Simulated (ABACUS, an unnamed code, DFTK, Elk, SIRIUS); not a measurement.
**GaN: energy against volume and a worked fit**

Symmetry: F-43m, No. 216, cubic system. The conventional cell has a = 4.507 Å, b = 4.507 Å, c = 4.507 Å, α = 90.00°, β = 90.00°, γ = 90.00°. Ga (site symmetry -43m) has 4 N at 1.95 Å as nearest neighbours. N (site symmetry -43m) is surrounded by 4 Ga at 1.95 Å.

The cell is a database's computed one, not the measured one.

The cell was scaled at fixed shape and fractions and run with SIRIUS, PseudoDojo 0.4.1 PBE standard (scalar relativistic), cutoff 1152 eV; PBE, k mesh 10 × 10 × 10 on the cell of 2 atoms, fermi-dirac occupations of 0.05 eV, no spin polarisation, no spin-orbit coupling. Energies are those that the program minimises, any entropy of the smearing included.

```tsv
V (Å³/atom)	energy over the lowest row (meV/atom)
10.7572	54.96
10.9861	31.57
11.2150	15.06
11.4439	4.74
11.6728	0.00
11.9016	?
12.1305	5.06
```

**Question.** Fit the third-order Birch-Murnaghan form, give V0, B0 and B′, and predict the energy left open.

**Answer.** With y = (V0/V)^(2/3), E = E0 + (9 V0 B0/16) [(y - 1)³ B′ + (y - 1)² (6 - 4y)]. Least squares through the rows shown give V0 = 11.7732 Å³/atom, E0 = -0.47 meV, B0 = 172.4 GPa (1 eV/Å³ = 160.218 GPa) and B′ = 4.37, with a largest miss of 0.01 meV. At V = 11.9016 the form with these constants gives 0.27 meV; the run gave 0.27 meV an atom. Other set-ups at this level, from all their volumes (Å³/atom, GPa): ABACUS, PseudoDojo NC SR 0.4.1 PBE standard, plane waves: V0 11.773, B0 172.3; the unnamed code, unnamed-code PAW (earlier soft set): V0 11.766, B0 171.7; DFTK, PseudoDojo SR PBE 0.4.1 standard (PBE): V0 11.775, B0 172.1; Elk, all-electron APW+lo, large basis: V0 11.764, B0 172.2.

The fit places the minimum at 11.7732 Å³/atom, so the database cell, at 11.4439 Å³/atom, is slightly compressed on this PBE curve, probably because it was relaxed with a different functional. The high stiffness comes from short, polar covalent Ga-N bonds: the compact N 2p orbitals overlap strongly with Ga 4s and 4p. Closed-shell repulsion grows quickly as the bonds shorten, while the attraction weakens more gradually on stretching, which makes the curve steeper on the compressed side and B′ positive.

The open point is an interpolation close to the minimum, where the energy is almost quadratic. Its recovery therefore supports V0 and B0 but scarcely tests B′. The close agreement with all-electron Elk suggests that the pseudopotential contributes little error to either quantity. PBE's familiar tendency to make such semiconductors too large and too soft would thus belong to the functional itself. A curve for zinc blende alone cannot show its energy relative to wurtzite, the usual form of GaN.

Wall-clock, with 2 atoms in the input: PBE equation of state in the unnamed code, 11 s on one thread. The hosts were shared, and the unnamed code was a development build.
